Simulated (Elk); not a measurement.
CsH:

```
CELL_PARAMETERS angstrom
0.00000 3.18800 3.18800
3.18800 0.00000 3.18800
3.18800 3.18800 0.00000
ATOMIC_POSITIONS crystal
Cs 0.00000 0.00000 0.00000
H 0.50000 0.50000 0.50000
```

Base run:

```yaml
Program: Elk 11.2.3 (patched build)
Functional: PBEsol
Potentials_or_basis: APW+lo
rgkmax: 8
k_mesh: 7 × 7 × 7
Occupations: fermi-dirac, width 0.05 eV
Spin: no spin polarisation
```

Its results: band gap on the k mesh 2.41 eV, direct.

Problem. The run is repeated on the same cell with these changes: functional from PBEsol to TB-mBJ. What comes out?

Solution. Band gap on the k mesh 4.53 eV, direct.

Caveats: spin-orbit coupling is left out, which moves the levels of the heavy elements; the mesh misses the band edges, which the band path finds closer together; this is a model potential without an energy functional, so only levels have meaning (some runs).

Wall time of the runs with 2 atoms in the input: PBEsol band structure, 23 s; TB-mBJ band structure, 1.7 min. They ran on 2 threads of Arm Neoverse V1. The times give a sense of scale, and aren't a controlled comparison. The hosts were shared with other jobs, which can slow a run.
